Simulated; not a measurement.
VOF3 — quadrupolar parameters

The cell is a computed structure from the Materials Project (it need not be an observed phase), atoms as given.

```cif
data_VOF3
_symmetry_space_group_name_H-M 'Pnc2'
_symmetry_Int_Tables_number 30
_cell_length_a 4.8556
_cell_length_b 5.1130
_cell_length_c 11.7944
_cell_angle_alpha 90.000
_cell_angle_beta 90.000
_cell_angle_gamma 90.000
loop_
_atom_site_label
_atom_site_type_symbol
_atom_site_symmetry_multiplicity
_atom_site_Wyckoff_symbol
_atom_site_fract_x
_atom_site_fract_y
_atom_site_fract_z
V1 V 2 a 0.0000 0.0000 0.0941
V2 V 2 b 0.5000 0.0000 0.9292
O O 4 c 0.2892 0.1710 0.0425
F9 F 4 c 0.3733 0.2172 0.8249
F10 F 4 c 0.8557 0.2248 0.1873
F11 F 4 c 0.7957 0.2324 0.9499
```

One atom of each set is listed.

Method: Kohn–Sham DFT, r2SCAN, plane waves and PAW, scalar-relativistic, 500 eV cutoff, Γ-centred 5×5×2 k-points, Fermi–Dirac smearing 0.02 eV.

C_Q = eQV_zz/h, which is 24.18 MHz for Q = 1 b and V_zz = 10²¹ V/m²; η = (V_xx − V_yy)/V_zz. ν_Q = 3|C_Q|/[2I(2I − 1)].

51V: I = 7/2, Q = -52.00 mb; ¹⁷O: I = 5/2, Q = -25.58 mb. Q values from Pyykkö, Mol. Phys. 116, 1328 (2018).

| site | atoms | first shell | C_Q (MHz) | η | ν_Q (MHz) |
| --- | --- | --- | --- | --- | --- |
| V1 | 2 | 2 F at 1.74 Å, 2 O at 1.76 Å; also 2 F at 2.30 Å | 14.7 | 0.05 | 1.05 |
| V2 | 2 | 4 F at 1.77–1.88 Å, 2 O at 1.90 Å | -5.98 | 0.07 | 0.427 |
| O | 4 | 2 V at 1.76–1.90 Å, angle 116° | 1.92 | 0.85 | 0.287 |

F has no stable isotope with a ground-state quadrupole moment in the table, so these sites are left out.

At this cell the r2SCAN pressure is -7 GPa, so with r2SCAN the cell would shrink if it were relaxed. The entry's cell may itself be off. The largest force is 1.3 eV/Å, so the atoms aren't at the calculated equilibrium and relaxing them would move these values.

The run took 2.3 min of wall time (2.3 min of CPU time) and 1.2 GiB at its peak, on 1 thread of Arm Neoverse V2 (aarch64; 8 cores open to the job, memory cap 2.5 GiB, no GPU), a shared host with a load of 0.3 a core.
